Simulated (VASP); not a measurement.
A run of VASP 6.6.1:

File INCAR:

```
  ALGO = Fast
  EDIFF = 1E-6
  ENCUT = 520
  GGA = PE
  ISIF = 2
  ISMEAR = 0
  LASPH = True
  LCHARG = False
  LREAL = False
  LWAVE = False
  NBANDS = 11
  NELM = 100
  PREC = Accurate
  SIGMA = 0.1
```

KPOINTS

```
k-points
0
Gamma
  14 14 14
```

The input POSCAR:

```
HCl
1.0
    0.0000000000      2.6639981250      2.6639981250
    2.6639981250      0.0000000000      2.6639981250
    2.6639981250      2.6639981250      0.0000000000
H Cl
1 1
Direct
    0.0000000000      0.0000000000      0.0000000000
    0.5000000000      0.5000000000      0.5000000000
```

Potentials or basis: VASP PAW PBE potentials, release 64 (H, Cl).

The run is started by

```sh
$ cat potpaw_PBE.64/H/POTCAR potpaw_PBE.64/Cl/POTCAR > POTCAR
$ mpirun -np 1 vasp_std > vasp.out
```

Hardware: 1 thread of Intel(R) Xeon(R) 6975P-C (Granite Rapids) (shared host).

**Question.** Estimate the wall time of this run.

**Answer.** Wall time 18 s on 1 thread of Intel(R) Xeon(R) 6975P-C (Granite Rapids) (shared host), peak memory 0.17 GiB. Counts: scf iterations 15, k points 104.
